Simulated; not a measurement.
Runs of the program on Cu. Symmetry: P6_3/mmc, No. 194, hexagonal system. Conventional cell: a = 2.534 Å, b = 2.534 Å, c = 4.113 Å, α = 90.00°, β = 90.00°, γ = 120.00°. Around Cu (site symmetry -6m2) lie 12 Cu at 2.52 to 2.53 Å. This isn't the form of Cu at room conditions, which is fcc.

| task | level | cutoff (eV) | pressure (GPa) | V0 of scaled cells (Å³/atom) | B0 (GPa) |
| --- | --- | --- | --- | --- | --- |
| equation of state | PBEsol | - | - | 11.34 | 166 |
| equation of state | LDA | - | - | (b) | (c) |
| band structure | LDA | 304 | -7.9 | - | - |
| equation of state | r2SCAN | - | - | 11.46 | 160 |
| band structure | PBEsol | 304 | (a) | - | - |
| band structure | PBE | 304 | 7.3 | - | - |

Alike in all rows: potentials or basis all-electron LAPW, scalar-relativistic; no spin polarisation; cell as given; k mesh 12 × 12 × 7; smearing fermi-dirac 0.05 eV; basis error allowed 0.001 eV/atom.

Q: Estimate the missing entries.

A: (a) -1.4; (b) 10.90; (c) 187.

Caveats: the cell was scaled at fixed shape and fractional positions, which overstates the stiffness of a crystal with free parameters, most of all of layers and chains (some runs).

Time and hardware: 6 timed runs behind this (inputs of 2 atoms) took 14 to 85 s of wall time each (median 45 s), on one thread of AMD EPYC 7R43 (Zen 3). For example: PBEsol band structure, 14 s; r2SCAN equation of state, 85 s. The times give a sense of scale, and aren't a controlled comparison. The hosts were shared, so the times are rough. The program was a development build.
